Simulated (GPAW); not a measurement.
# Al (P6_3/mmc) in GPAW: further runs

The runs below take Al through relaxation of cell and atoms, with PBEsol.

Program: GPAW 26.7.0. These are calculated values, not measurements. Logs are shortened: lines on timing, memory, paths and dates and some standing lists are left out, and cuts for length are marked. The log counts tension as positive stress, the text compression.

**1. The structure**

Symmetry: P6_3/mmc, No. 194, hexagonal system. Conventional cell: a = 2.812 Å, b = 2.812 Å, c = 4.867 Å, α = 90.00°, β = 90.00°, γ = 120.00°. Al (site symmetry -6m2) is surrounded by 12 Al at 2.81 to 2.93 Å.

This isn't the form of Al at room conditions, which is fcc.

**2. Relaxation of cell and atoms, PBEsol**

The input, run.py:

```python
from ase import Atoms
from ase.filters import FrechetCellFilter
from ase.io import write
from ase.optimize import BFGS
from gpaw import GPAW, PW, setup_paths

setup_paths.insert(0, '.')

atoms = Atoms(['Al', 'Al'],
              cell=[[2.8124553515, 0.0, 0.0],
                    [-1.4062276757, 2.4356577814, 0.0],
                    [0.0, 0.0, 4.86685]],
              scaled_positions=[[0.3333333333, 0.6666666667, 0.25],
                                [0.6666666667, 0.3333333333, 0.75]],
              pbc=True)

calc = GPAW(mode=PW(600),
            xc='PBEsol',
            kpts={'size': (11, 11, 6), 'gamma': True},
            occupations={'name': 'fermi-dirac', 'width': 0.05},
            nbands=10,
            convergence={'density': 1e-05, 'forces': 0.0001},
            maxiter=150,
            txt='gpaw.txt')
atoms.calc = calc
opt = BFGS(FrechetCellFilter(atoms), trajectory='relax.traj', logfile='-')
done = opt.run(fmax=0.02, steps=60)
calc.write('gs.gpw')
write('result.traj', atoms)
print('Converged:', done)
print('Cell:', atoms.cell.cellpar().round(4))
print('Volume:', round(atoms.get_volume(), 4))
print(atoms.get_scaled_positions().round(5))
```

Potentials or basis: PAW data sets generated in the run's folder for this functional, pw.

Launch:

```sh
$ gpaw-setup -f PBEsol Al
$ OMP_NUM_THREADS=1 python run.py
```

gpaw.txt:

```text
__  _  _
 | _ |_)|_||  |
 |__||  | ||/\| - 26.7.0

Input parameters:
  mode=PW(ecut=600.0),
  convergence={'density': 1e-05, 'forces': 0.0001},
  kpts=MonkhorstPack(size=(11, 11, 6), gamma=True),
  maxiter=150,
  nbands=10,
  occupations=Occupations(name='fermi-dirac', width=0.05),
  xc=XC(name='PBEsol')

Diagonalizing LCAO Hamiltonian
Converting LCAO to pw mode

          Al

        Al

Atoms  # Å, Bohr magnetons
|   | symbol |         x |        y |        z |    initial magnetic moments |
|---|--------|-----------|----------|----------|-----------------------------|
| 0 |     Al | -0.000000 | 1.623772 | 1.216713 | ( 0.0000,  0.0000,  0.0000) |
| 1 |     Al |  1.406228 | 0.811886 | 3.650138 | ( 0.0000,  0.0000,  0.0000) |

Unit cell  # Å
| periodic |         x |        y |        z |  lengths |     angles |
|----------|-----------|----------|----------|----------|------------|
|      yes |  2.812455 | 0.000000 | 0.000000 | 2.812455 |  90.000000 |
|      yes | -1.406228 | 2.435658 | 0.000000 | 2.812455 |  90.000000 |
|      yes |  0.000000 | 0.000000 | 4.866850 | 4.866850 | 120.000000 |

Number of symmetries: 12
Symmetry operations  # r_c * U_cc + t_c -> r_c
|    | kind |            matrix            |
|----|------|------------------------------|
|  0 |  σ   |  1, 1, 0,  0,-1, 0,  0, 0, 1 |
|  1 |  S6  |  1, 1, 0, -1, 0, 0,  0, 0,-1 |
|  2 |  E   |  1, 0, 0,  0, 1, 0,  0, 0, 1 |
|  3 |  C2  |  1, 0, 0, -1,-1, 0,  0, 0,-1 |
|  4 |  C2  |  0, 1, 0,  1, 0, 0,  0, 0,-1 |
|  5 |  C3  |  0, 1, 0, -1,-1, 0,  0, 0, 1 |
|  6 |  S6  |  0,-1, 0,  1, 1, 0,  0, 0,-1 |
|  7 |  σ   |  0,-1, 0, -1, 0, 0,  0, 0, 1 |
|  8 |  σ   | -1, 0, 0,  1, 1, 0,  0, 0, 1 |
[... 112 lines left out ...]
SCF iterations
|iter     | |      energy | eigst |  dens |force |
|---------|-|-------------|-------|-------|------|
|iter:   1| |   -8.120967 | -0.24 |       |      |
|iter:   2| |   -8.120224 | -3.32 | -0.99 |      |
|iter:   3| |   -8.109321 | -3.24 | -1.01 |      |
|iter:   4| |   -8.109096 | -3.94 | -1.58 |      |
|iter:   5| |   -8.109112c| -5.89 | -2.95 |      |
|iter:   6| |   -8.109115c| -6.50 | -3.35 |      |
|iter:   7| |   -8.109115c| -8.00c| -4.35 |      |
|iter:   8| |   -8.109115c| -8.84c| -4.85 |      |
|iter:   9| |   -8.109115c|-10.18c| -5.81c|      |
|iter:  10| |   -8.109115c|-11.14c| -6.25c|-5.58c|

Converged in 10 steps
Energy contributions relative to reference atoms: (reference = -13180.255454)

Energy contributions:
  Kinetic:           7.994602
  Coulomb:          -4.213408
  Zero:             -0.013866
  External:          0.000000
  Xc:              -11.874179
  Entropy:          -0.004527
  Spinorbit:         0.000000
  ----------------------------
  Free energy:      -8.111379
  Extrapolated:     -8.109115
[... 18 lines left out ...]
No gap
No difference between direct/indirect transitions

Stress tensor  # eV/Ang^3
|         x |         y |        z |
|-----------|-----------|----------|
| -0.002215 |  0.000000 | 0.000000 |
|  0.000000 | -0.002215 | 0.000000 |
|  0.000000 |  0.000000 | 0.026602 |

Forces  # eV/Ang
|        x |        y |        z |
|----------|----------|----------|
|  0.00000 |  0.00000 |  0.00000 |  # Al   0
| -0.00000 | -0.00000 | -0.00000 |  # Al   1

Interpolating wave functions to new cell

          Al
[... 141 lines left out ...]
SCF iterations
|iter     | |      energy | eigst |  dens |force |
|---------|-|-------------|-------|-------|------|
|iter:   1| |   -8.111886 | -3.49 |       |      |
|iter:   2| |   -8.111875 | -7.46c| -2.46 |      |
|iter:   3| |   -8.111800c| -6.14 | -2.48 |      |
|iter:   4| |   -8.111796c| -7.00 | -3.17 |      |
|iter:   5| |   -8.111796c| -7.60c| -4.27 |      |
|iter:   6| |   -8.111796c| -8.23c| -4.94 |      |
|iter:   7| |   -8.111796c| -9.04c| -5.68c|      |
|iter:   8| |   -8.111796c| -9.91c| -6.24c|-5.55c|

Converged in 8 steps
Energy contributions relative to reference atoms: (reference = -13180.255454)

Energy contributions:
  Kinetic:           8.128523
  Coulomb:          -4.308698
  Zero:             -0.014002
  External:          0.000000
  Xc:              -11.915334
  Entropy:          -0.004569
  Spinorbit:         0.000000
  ----------------------------
  Free energy:      -8.114081
  Extrapolated:     -8.111796
[... 18 lines left out ...]
No gap
No difference between direct/indirect transitions

Stress tensor  # eV/Ang^3
|         x |         y |        z |
|-----------|-----------|----------|
| -0.002318 |  0.000000 | 0.000000 |
|  0.000000 | -0.002318 | 0.000000 |
|  0.000000 |  0.000000 | 0.024024 |

Forces  # eV/Ang
|        x |        y |        z |
|----------|----------|----------|
|  0.00000 | -0.00000 | -0.00000 |  # Al   0
| -0.00000 |  0.00000 |  0.00000 |  # Al   1

Interpolating wave functions to new cell

          Al
[... 141 lines left out ...]
SCF iterations
|iter     | |      energy | eigst |  dens |force |
|---------|-|-------------|-------|-------|------|
|iter:   1| |   -8.135404 | -1.70 |       |      |
|iter:   2| |   -8.134681 | -5.61 | -1.52 |      |
|iter:   3| |   -8.129420 | -4.27 | -1.55 |      |
|iter:   4| |   -8.129154 | -5.09 | -2.21 |      |
|iter:   5| |   -8.129156c| -6.69 | -3.35 |      |
|iter:   6| |   -8.129156c| -7.78c| -3.98 |      |
|iter:   7| |   -8.129156c| -8.43c| -4.71 |      |
|iter:   8| |   -8.129156c| -9.40c| -5.41c|      |
|iter:   9| |   -8.129156c|-10.28c| -5.96c|-4.37c|

Converged in 9 steps
Energy contributions relative to reference atoms: (reference = -13180.255454)

Energy contributions:
  Kinetic:           9.539003
  Coulomb:          -5.344044
  Zero:             -0.015268
  External:          0.000000
  Xc:              -12.306415
  Entropy:          -0.004865
  Spinorbit:         0.000000
  ----------------------------
  Free energy:      -8.131589
  Extrapolated:     -8.129156
[... 18 lines left out ...]
No gap
No difference between direct/indirect transitions

Stress tensor  # eV/Ang^3
|         x |         y |        z |
|-----------|-----------|----------|
| -0.008097 |  0.000000 | 0.000000 |
|  0.000000 | -0.008097 | 0.000000 |
|  0.000000 |  0.000000 | 0.005318 |

Forces  # eV/Ang
|        x |       y |        z |
|----------|---------|----------|
|  0.00000 | 0.00000 | -0.00000 |  # Al   0
| -0.00000 | 0.00000 |  0.00000 |  # Al   1

Interpolating wave functions to new cell

          Al
[... 141 lines left out ...]
SCF iterations
|iter     | |      energy | eigst |  dens |force |
|---------|-|-------------|-------|-------|------|
|iter:   1| |   -8.129819 | -2.58 |       |      |
|iter:   2| |   -8.129714 | -6.56 | -1.94 |      |
|iter:   3| |   -8.128957c| -5.17 | -1.97 |      |
|iter:   4| |   -8.128917c| -6.02 | -2.63 |      |
|iter:   5| |   -8.128917c| -7.68c| -3.87 |      |
|iter:   6| |   -8.128917c| -7.46c| -4.41 |      |
|iter:   7| |   -8.128917c| -8.48c| -5.18c|      |
|iter:   8| |   -8.128917c| -9.24c| -5.90c|-4.66c|

Converged in 8 steps
Energy contributions relative to reference atoms: (reference = -13180.255454)

Energy contributions:
  Kinetic:          10.039142
  Coulomb:          -5.717954
  Zero:             -0.015690
  External:          0.000000
  Xc:              -12.431784
  Entropy:          -0.005263
  Spinorbit:         0.000000
  ----------------------------
  Free energy:      -8.131548
  Extrapolated:     -8.128917
[... 18 lines left out ...]
No gap
No difference between direct/indirect transitions

Stress tensor  # eV/Ang^3
|         x |         y |         z |
|-----------|-----------|-----------|
| -0.005665 |  0.000000 | -0.000000 |
|  0.000000 | -0.005665 | -0.000000 |
| -0.000000 | -0.000000 | -0.010763 |

Forces  # eV/Ang
|        x |        y |        z |
|----------|----------|----------|
|  0.00000 |  0.00000 |  0.00001 |  # Al   0
| -0.00000 | -0.00000 | -0.00001 |  # Al   1

Interpolating wave functions to new cell

          Al
[... 141 lines left out ...]
SCF iterations
|iter     | |      energy | eigst |  dens |force |
|---------|-|-------------|-------|-------|------|
|iter:   1| |   -8.130495 | -3.17 |       |      |
|iter:   2| |   -8.130472 | -6.87 | -2.25 |      |
|iter:   3| |   -8.130311c| -5.62 | -2.28 |      |
|iter:   4| |   -8.130307c| -6.42 | -2.93 |      |
|iter:   5| |   -8.130307c| -7.98c| -4.00 |      |
|iter:   6| |   -8.130307c| -8.16c| -4.75 |      |
|iter:   7| |   -8.130307c| -9.04c| -5.33c|      |
|iter:   8| |   -8.130307c| -9.86c| -6.20c|-4.99c|

Converged in 8 steps
Energy contributions relative to reference atoms: (reference = -13180.255454)

Energy contributions:
  Kinetic:           9.634474
  Coulomb:          -5.414966
  Zero:             -0.015367
  External:          0.000000
  Xc:              -12.331987
  Entropy:          -0.004923
  Spinorbit:         0.000000
  ----------------------------
  Free energy:      -8.132769
  Extrapolated:     -8.130307
[... 18 lines left out ...]
No gap
No difference between direct/indirect transitions

Stress tensor  # eV/Ang^3
|         x |         y |         z |
|-----------|-----------|-----------|
| -0.005366 |  0.000000 | -0.000000 |
|  0.000000 | -0.005366 | -0.000000 |
| -0.000000 | -0.000000 | -0.002315 |

Forces  # eV/Ang
|        x |       y |        z |
|----------|---------|----------|
| -0.00000 | 0.00000 | -0.00000 |  # Al   0
|  0.00000 | 0.00000 |  0.00000 |  # Al   1

Interpolating wave functions to new cell

          Al
[... 141 lines left out ...]
SCF iterations
|iter     | |      energy | eigst |  dens |force |
|---------|-|-------------|-------|-------|------|
|iter:   1| |   -8.130614 | -4.33 |       |      |
|iter:   2| |   -8.130613 | -7.65c| -2.93 |      |
|iter:   3| |   -8.130604c| -6.60 | -2.96 |      |
|iter:   4| |   -8.130604c| -7.35 | -3.53 |      |
|iter:   5| |   -8.130604c| -8.11c| -4.48 |      |
|iter:   6| |   -8.130604c| -8.82c| -5.08c|      |
|iter:   7| |   -8.130604c| -9.59c| -5.80c|-5.61c|

Converged in 7 steps
Energy contributions relative to reference atoms: (reference = -13180.255454)

Energy contributions:
  Kinetic:           9.433408
  Coulomb:          -5.264766
  Zero:             -0.015210
  External:          0.000000
  Xc:              -12.281573
  Entropy:          -0.004926
  Spinorbit:         0.000000
  ----------------------------
  Free energy:      -8.133067
  Extrapolated:     -8.130604
[... 18 lines left out ...]
No gap
No difference between direct/indirect transitions

Stress tensor  # eV/Ang^3
|         x |         y |         z |
|-----------|-----------|-----------|
| -0.004118 |  0.000000 |  0.000000 |
|  0.000000 | -0.004118 | -0.000000 |
|  0.000000 | -0.000000 | -0.000404 |

Forces  # eV/Ang
|        x |        y |        z |
|----------|----------|----------|
| -0.00000 | -0.00000 |  0.00000 |  # Al   0
|  0.00000 |  0.00000 | -0.00000 |  # Al   1

Interpolating wave functions to new cell

          Al
[... 141 lines left out ...]
SCF iterations
|iter     | |      energy | eigst |  dens |force |
|---------|-|-------------|-------|-------|------|
|iter:   1| |   -8.130957 | -3.75 |       |      |
|iter:   2| |   -8.130952 | -7.09 | -2.65 |      |
|iter:   3| |   -8.130913c| -6.04 | -2.67 |      |
|iter:   4| |   -8.130911c| -6.82 | -3.25 |      |
|iter:   5| |   -8.130911c| -8.30c| -4.16 |      |
|iter:   6| |   -8.130911c| -8.89c| -4.91 |      |
|iter:   7| |   -8.130911c| -9.48c| -5.39c|      |
|iter:   8| |   -8.130911c|-10.39c| -6.62c|-4.99c|

Converged in 8 steps
Energy contributions relative to reference atoms: (reference = -13180.255454)

Energy contributions:
  Kinetic:           9.069559
  Coulomb:          -4.993203
  Zero:             -0.014934
  External:          0.000000
  Xc:              -12.189826
  Entropy:          -0.005015
  Spinorbit:         0.000000
  ----------------------------
  Free energy:      -8.133419
  Extrapolated:     -8.130911
[... 18 lines left out ...]
No gap
No difference between direct/indirect transitions

Stress tensor  # eV/Ang^3
|         x |         y |         z |
|-----------|-----------|-----------|
| -0.000890 |  0.000000 |  0.000000 |
|  0.000000 | -0.000890 | -0.000000 |
|  0.000000 | -0.000000 |  0.001015 |

Forces  # eV/Ang
|        x |       y |        z |
|----------|---------|----------|
|  0.00000 | 0.00000 | -0.00000 |  # Al   0
| -0.00000 | 0.00000 |  0.00000 |  # Al   1

# Writing to gs.gpw (mode='')
```

It took 59 s on 1 thread of Arm Neoverse V2, shared host; peak memory 0.25 GiB.

What came out:

```
Free energy                            : -8.1334 eV
Relaxed volume                         : 16.34 Å³/atom
Relaxed cell                           : a = 2.835 Å, b = 2.835 Å, c = 4.694 Å, α = 90.00°, β = 90.00°, γ = 120.00°
Space group after relaxing (to 0.05 Å) : P6_3/mmc (No. 194)
Energy gained by relaxing              : 10.9 meV/atom
Ionic steps                            : 7
Pressure after relaxing                : 0.0 GPa
Band gap on the k mesh                 : none (metal or under the smearing width)
```

The path:
```tsv
step	energy change (eV)	largest force (eV/Å)	pressure (GPa)	volume (Å³)
1	0.0000	0.0000	-1.18	33.34
2	-0.0027	0.0000	-1.04	33.25
3	-0.0200	0.0000	0.58	32.47
4	-0.0198	0.0000	1.18	32.24
5	-0.0212	0.0000	0.70	32.42
6	-0.0215	0.0000	0.46	32.51
7	-0.0218	0.0000	0.04	32.68
```

Final structure:
```
CELL_PARAMETERS angstrom
2.83537 0.00000 0.00000
-1.41769 2.45550 0.00000
0.00000 0.00000 4.69386
ATOMIC_POSITIONS crystal
Al 0.33333 0.66667 0.25000
Al 0.66667 0.33333 0.75000
```

Caveat: the real-space grid changes only in steps as the cell moves.

**3. Relaxation of cell and atoms, PBEsol, target pressure 2 GPa, at which the enthalpy is minimised**

run.py: that of step 2 with these lines changed.

```diff
@@ -4,2 +4,3 @@
 from ase.optimize import BFGS
+from ase.units import GPa
 from gpaw import GPAW, PW, setup_paths
@@ -25,3 +26,3 @@
 atoms.calc = calc
-opt = BFGS(FrechetCellFilter(atoms), trajectory='relax.traj', logfile='-')
+opt = BFGS(FrechetCellFilter(atoms, scalar_pressure=2 * GPa), trajectory='relax.traj', logfile='-')
 done = opt.run(fmax=0.02, steps=60)
```

Potentials or basis: PAW data sets generated in the run's folder for this functional, pw.

Launch:

```sh
$ gpaw-setup -f PBEsol Al
$ OMP_NUM_THREADS=1 python run.py
```

Run time: 55 s. Hardware: 1 thread of Arm Neoverse V2, shared host; peak memory 0.25 GiB.

It converged, with:

- Free energy: -8.1288 eV
- Relaxed volume: 15.97 Å³/atom
- Relaxed cell: a = 2.815 Å, b = 2.815 Å, c = 4.653 Å, α = 90.00°, β = 90.00°, γ = 120.00°
- Space group after relaxing (to 0.05 Å): P6_3/mmc (No. 194)
- Energy change on relaxing (the enthalpy is what falls): -8.6 meV/atom
- Ionic steps: 7
- Pressure after relaxing: 2.0 GPa
- Band gap on the k mesh: none (metal or under the smearing width)

Step by step:
| step | energy change (eV) | largest force (eV/Å) | pressure (GPa) | volume (Å³) |
| --- | --- | --- | --- | --- |
| 1 | 0.0000 | 0.0000 | -1.18 | 33.34 |
| 2 | -0.0035 | 0.0000 | -0.70 | 33.10 |
| 3 | -0.0073 | 0.0000 | 3.05 | 31.59 |
| 4 | -0.0080 | 0.0000 | 3.29 | 31.50 |
| 5 | -0.0130 | 0.0000 | 2.81 | 31.65 |
| 6 | -0.0164 | 0.0000 | 2.16 | 31.88 |
| 7 | -0.0172 | 0.0000 | 2.00 | 31.93 |

Final structure:
```
Al
1.0
     2.81502    0.00000    0.00000
    -1.40751    2.43788    0.00000
     0.00000    0.00000    4.65338
Al
2
Direct
  0.33333 0.66667 0.25000
  0.66667 0.33333 0.75000
```

Levels at points of the mesh, in eV from the Fermi level:
| k point | band 1 | band 2 | band 3 | band 4 | band 5 | band 6 |
| --- | --- | --- | --- | --- | --- | --- |
| (0.00, 0.00, 0.00) | -11.38 | -4.81 | -4.59 | 11.03 | 11.03 | 11.30 |
| (0.00, 0.00, 0.50) | -9.68 | -9.68 | 3.26 | 3.26 | 12.17 | 12.17 |

Caveat: the real-space grid changes only in steps as the cell moves.
